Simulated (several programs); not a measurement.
# Many methods on one cell: Cs₂AgInCl₆ (elpasolite)

Measured values to be reproduced:
- volume: 28.69 Å³ an atom (from the lattice constants; cubic lattice parameter a; 300 K; “Cs2InAgCl6: A new lead-free halide double perovskite with direct band gap”; measurement temperature not stated in the passage; ambient presumed; 2016; arxiv:1611.05426)

Cs₂AgInCl₆ in the elpasolite structure, relaxed with r2SCAN in the unnamed code, was computed with several methods. Space group Fm-3m (No. 225), cubic; a = 10.518 Å in the conventional setting, 29.09 Å³ an atom. Cs has 12 Cl at 3.72 Å; Ag has 6 Cl at 2.72 Å; In has 6 Cl at 2.54 Å; Cl has 1 In at 2.54 Å and 1 Ag at 2.72 Å and 4 Cs at 3.72 Å. Simulation only: spin-unpolarised, and no claim that this is the phase found in nature.

```cif
data_structure
_symmetry_space_group_name_H-M 'Fm-3m'
_symmetry_Int_Tables_number 225
_cell_length_a 10.5177
_cell_length_b 10.5177
_cell_length_c 10.5177
_cell_angle_alpha 90.000
_cell_angle_beta 90.000
_cell_angle_gamma 90.000
_cell_volume 1163.50
loop_
_atom_site_label
_atom_site_type_symbol
_atom_site_symmetry_multiplicity
_atom_site_Wyckoff_symbol
_atom_site_fract_x
_atom_site_fract_y
_atom_site_fract_z
_atom_site_occupancy
Cs1 Cs 8 c 0.25000 0.75000 0.75000 1
Ag1 Ag 4 a 0.00000 0.00000 0.00000 1
In1 In 4 b 0.50000 0.00000 0.00000 1
Cl1 Cl 24 e 0.74134 0.00000 0.00000 1
```

Gaps and times are for a single point on this cell; volume and bulk modulus come from each method's own relaxation or energy curve at fixed shape, which is too stiff where a cell has free coordinates or axes. Times are rough, from shared hosts (Arm Neoverse V2; Intel Xeon Platinum 8488C), and each method has its own mesh and cell size. A dagger marks a closed or tiny gap in a crystal that DFT finds insulating: a failure of the method or a wrong SCF state. A double dagger marks a value from a curve with shape and coordinates held. PM6 (MOPAC), PM7 (MOPAC), GFN2-xTB (tblite) treat a cluster of cells at its zone centre, which samples few k points: where these miss a band edge, the gap comes out too large for that reason alone. Gaps from k meshes are read at a limited set of points (mesh, symmetry points, PBE's band edges), so each method's own least gap may be somewhat smaller. xTB and the PM methods were fitted mostly to molecules, and can miss a solid's gap by electronvolts. Minimal bases can be far off for gaps. Times of the plane-wave ladder aren't listed, since it ran on unlike processors and cards. GLLB-SC's gap includes the derivative discontinuity. d marks a direct gap, i an indirect one (no mark: not told apart), a dash a value that wasn't computed or didn't pass its checks.

| method | kind | gap (eV) | own volume (Å³/atom) | bulk modulus (GPa) | atoms computed | processor time |
| --- | --- | --- | --- | --- | --- | --- |
| PBEsol | semilocal | – | 27.99 | – | 10 | – |
| PM7 (MOPAC) | semi-empirical | 6.11 | – | – | cluster | – |
| GFN2-xTB (tblite) | tight binding | 0.15† | – | – | cluster | – |
| light PBE (260 eV and a coarse mesh) | light plane-wave | 1.07 d | – | – | 10 | 3.4 s |
| PM6 (MOPAC) | semi-empirical | 2.34 | – | – | cluster | – |
| PBE | semilocal | 1.05 d | 30.31 | 29‡ | 10 | – |
| LDA | semilocal | 0.78 d | 26.48 | – | 10 | – |
| PBE/SZV (CP2K) | small basis | 0.74 d | – | – | 10 | – |
| r2SCAN | semilocal | 1.61 d | 29.09 | 36‡ | 10 | – |
| PBE/DZVP (CP2K) | small basis | 1.02 d | 30.42‡ | 30‡ | 10 | – |
| PBE+SOC | semilocal | 1.03 d | – | – | 10 | – |
| GLLB-SC (GPAW) | model potential | 2.53 | – | – | 10 | – |
| LC-ωPBE | hybrid | 7.51 d | – | – | 10 | – |
| HSE06 | hybrid | 2.42 d | – | – | 10 | – |
| PBE0 | hybrid | 3.12 d | – | – | 10 | – |
| DDH-PBE0 | hybrid | 3.29 d | – | – | 10 | – |

Against HSE06 (2.42 eV) and with closed or daggered gaps left aside, the nearest gap at the points sampled is that of PM6 (MOPAC) (-0.08 eV) and the farthest that of LC-ωPBE (+5.09 eV). HSE06 is only a yardstick of convenience, and nearness to it can be luck.

Volumes against r2SCAN's: PBEsol -3.8 %, PBE +4.2 %, LDA -9.0 %.

Runs without a result: GFN1-xTB (tblite) (single point).

Comparison with experiment:
- Volume, measured 28.69 Å³ an atom: PBEsol -2.4 %, PBE +5.6 %, LDA -7.7 %, r2SCAN +1.4 %.
The calculations are for a static lattice; samples hold vibrations, temperature and, in optical gaps, excitons. A measured value is shown where most reports agree with it, and only for the quantities listed.

Only the rows marked +SOC include spin-orbit coupling.
